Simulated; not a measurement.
Method: DFT PBE, scalar-relativistic, plane waves, PAW. Settings: cutoff 420 eV, Γ-centred meshes spaced at most about 0.3 Å⁻¹ (2π included), Gaussian smearing. No spin polarisation.

These are static total energies at zero pressure.

Question: Order these relaxed structures of MgI2 by energy, lowest first, with the energy over the lowest of them.
A.

```cif
data_structure
_symmetry_space_group_name_H-M 'I4/mmm'
_symmetry_Int_Tables_number 139
_cell_length_a 3.7880
_cell_length_b 3.7880
_cell_length_c 15.5297
_cell_angle_alpha 90.000
_cell_angle_beta 90.000
_cell_angle_gamma 90.000
_cell_volume 222.84
loop_
_atom_site_label
_atom_site_type_symbol
_atom_site_symmetry_multiplicity
_atom_site_Wyckoff_symbol
_atom_site_fract_x
_atom_site_fract_y
_atom_site_fract_z
_atom_site_occupancy
Mg1 Mg 2 a 0.00000 0.00000 0.00000 1
I1 I 4 e 0.50000 0.50000 0.11658 1
```

B.

```cif
data_structure
_symmetry_space_group_name_H-M 'P4/nmm:1'
_symmetry_Int_Tables_number 129
_cell_length_a 5.6972
_cell_length_b 5.6972
_cell_length_c 6.6670
_cell_angle_alpha 90.000
_cell_angle_beta 90.000
_cell_angle_gamma 90.000
_cell_volume 216.40
loop_
_atom_site_label
_atom_site_type_symbol
_atom_site_symmetry_multiplicity
_atom_site_Wyckoff_symbol
_atom_site_fract_x
_atom_site_fract_y
_atom_site_fract_z
_atom_site_occupancy
Mg1 Mg 2 c 0.00000 0.50000 0.82286 1
I1 I 2 a 0.00000 0.00000 0.00000 1
I2 I 2 c 0.00000 0.50000 0.42950 1
```

C.

```cif
data_structure
_symmetry_space_group_name_H-M 'Fm-3m'
_symmetry_Int_Tables_number 225
_cell_length_a 7.5324
_cell_length_b 7.5324
_cell_length_c 7.5324
_cell_angle_alpha 90.000
_cell_angle_beta 90.000
_cell_angle_gamma 90.000
_cell_volume 427.36
loop_
_atom_site_label
_atom_site_type_symbol
_atom_site_symmetry_multiplicity
_atom_site_Wyckoff_symbol
_atom_site_fract_x
_atom_site_fract_y
_atom_site_fract_z
_atom_site_occupancy
Mg1 Mg 4 a 0.00000 0.00000 0.00000 1
I1 I 8 c 0.25000 0.75000 0.75000 1
```

Answer: B (0 meV/atom), C (166 meV/atom), A (176 meV/atom). Forms: B P4/nmm; C fluorite type, Fm-3m; A I4/mmm. Counting I atoms around Mg (those within 1.25 times the shortest such distance or 1.15 times the sum of covalent radii; a plus sign parts nearer from farther groups): B has Mg 1+4; C has Mg 8; A has Mg 8. All come from invented guesses. The lowest form computed isn't among them: it has the cadmium iodide type, space group P-3m1 (No. 164), 40.2 Å³/atom, is reached from a measured cell (COD) and lies 277 meV/atom below the best shown.

Weakly bound directions are ill-defined at this level, which has no dispersion term (P4/nmm, I4/mmm), and this can change margins and order among such cells. Spin–orbit coupling, which can matter for I, is left out. Cells relaxed within their symmetry can be saddle points. Some candidate types were left out of the draw beforehand, so a known form may be missing.
